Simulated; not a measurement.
# Mn3Si (Fm-3m)

Method: DFT PBEsol, scalar-relativistic, plane waves, PAW.

Cutoff 420 eV; k points 14×14×14 on the computed 4-atom cell (Γ-centred); Gaussian smearing, width 0.10 eV; collinear spin from starting moments 2.36 -0.63 -0.63 0 μB.

The structure is relaxed at this level of theory with its symmetry kept. Whether it is the stable form of this composition wasn't checked.

```cif
data_structure
_symmetry_space_group_name_H-M 'Fm-3m'
_symmetry_Int_Tables_number 225
_cell_length_a 5.5645
_cell_length_b 5.5645
_cell_length_c 5.5645
_cell_angle_alpha 90.000
_cell_angle_beta 90.000
_cell_angle_gamma 90.000
_cell_volume 172.30
loop_
_atom_site_label
_atom_site_type_symbol
_atom_site_symmetry_multiplicity
_atom_site_Wyckoff_symbol
_atom_site_fract_x
_atom_site_fract_y
_atom_site_fract_z
_atom_site_occupancy
Mn1 Mn 4 b 0.50000 0.00000 0.00000 1
Mn2 Mn 8 c 0.25000 0.75000 0.75000 1
Si1 Si 4 a 0.00000 0.00000 0.00000 1
```

* Space group: Fm-3m (No. 225)
* Volume per atom: 10.77 Å³
* Formation energy from the elements' standard states (uncorrected): -0.322 eV/atom
* Kohn–Sham band gap: none (metal)
* Density of states at the Fermi level: 4.15 states/eV per cell
* Löwdin character within 0.5 eV of the Fermi level: Mn 3d 93 %
* Bulk modulus: 226 GPa
* Its pressure derivative: 4.6
* Bader charges (e): Mn (1 in the cell) 0.29, Mn (2 in the cell) -0.09, Si (1 in the cell) -0.11
* Total moment: 1.08 μB per cell
* Site moments (μB; atoms counted from 1 over the whole cell): Mn (atom 1) 2.15, Mn (atom 2) -0.57, Mn (atom 3) -0.57

Only this magnetic start was tried.

Time and hardware: 8 of the runs behind this (inputs of 2 to 29 atoms) took 0.85 to 70 s of wall time each (median 17 s), on 1 to 8 threads of Arm Neoverse V2 or Intel Xeon 6975P-C (Granite Rapids), where recorded. For example: PBEsol single point (4 runs), 16 to 17 s each on one thread; PBEsol cell relaxation, 67 s on one thread. The times give a sense of scale, and aren't a controlled comparison. Some hosts were shared, so the times are rough. The program was a development build.
